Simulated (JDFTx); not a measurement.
Wanted: the native input for a JDFTx 1.7.0 (patched build) run.

| Property | Result |
| --- | --- |
| Task | single point |
| Functional | PBE |
| Potentials or basis | PseudoDojo-SR-PBE-0.5-standard |
| Cutoff | 599 eV |
| Density cutoff | 4789 eV |
| k mesh | 8 × 8 × 8 |
| Occupations | fermi-dirac, width 0.05 eV |
| Spin | no spin polarisation |
| Bands | 9 |
| Density cutoff over wavefunction cutoff | 8 |
| Max SCF steps | 100 |
| SCF threshold on the energy | 1e-09 Ha |
| Solver of the electrons | scf |
| Further solve for the empty bands | yes |

AlP:

```
P Al
1.0
     0.00000    2.72550    2.72550
     2.72550    0.00000    2.72550
     2.72550    2.72550    0.00000
P Al
1 1
Direct
  0.75000 0.75000 0.75000
  0.00000 0.00000 0.00000
```

One way to write it, as run:

AlP.in

```
include AlP.lattice
coords-type Lattice
include AlP.ionpos

ion-species pseudo/P.upf
ion-species pseudo/Al.upf
elec-cutoff 22 176
elec-ex-corr gga-PBE
kpoint-folding 8 8 8
elec-smearing Fermi 0.0018374661
elec-n-bands 9
electronic-SCF nIterations 100 energyDiffThreshold 1e-09
electronic-minimize nIterations 30 energyDiffThreshold 1e-7
converge-empty-states yes
forces-output-coords Cartesian

dump-name run.$VAR
dump End Ecomponents EigStats BandEigs Kpoints Forces Stress ElecDensity
```

AlP.lattice

```
lattice \
    0.0000000000     5.1504485527     5.1504485527 \
    5.1504485527     0.0000000000     5.1504485527 \
    5.1504485527     5.1504485527     0.0000000000
```

AlP.ionpos

```
ion P      0.7500000000     0.7500000000     0.7500000000 1
ion Al     0.0000000000     0.0000000000     0.0000000000 1
```

Potentials or basis: PseudoDojo-SR-PBE-0.5-standard.

Run with:

```bash
$ jdftx -c 1 -i AlP.in -o AlP.out
```

Results of the run:

```json
{
  "Pressure": "2.7 GPa",
  "Band gap on the k mesh": "1.57 eV, indirect (least direct gap 3.33 eV)",
  "Loewdin charges": "P -0.33; Al +0.39 e"
}
```

Caveat: the empty levels aren't tightly converged.

Run time: 20 s on 1 thread of Arm Neoverse V1, with other jobs on the host, peak memory 0.09 GiB.
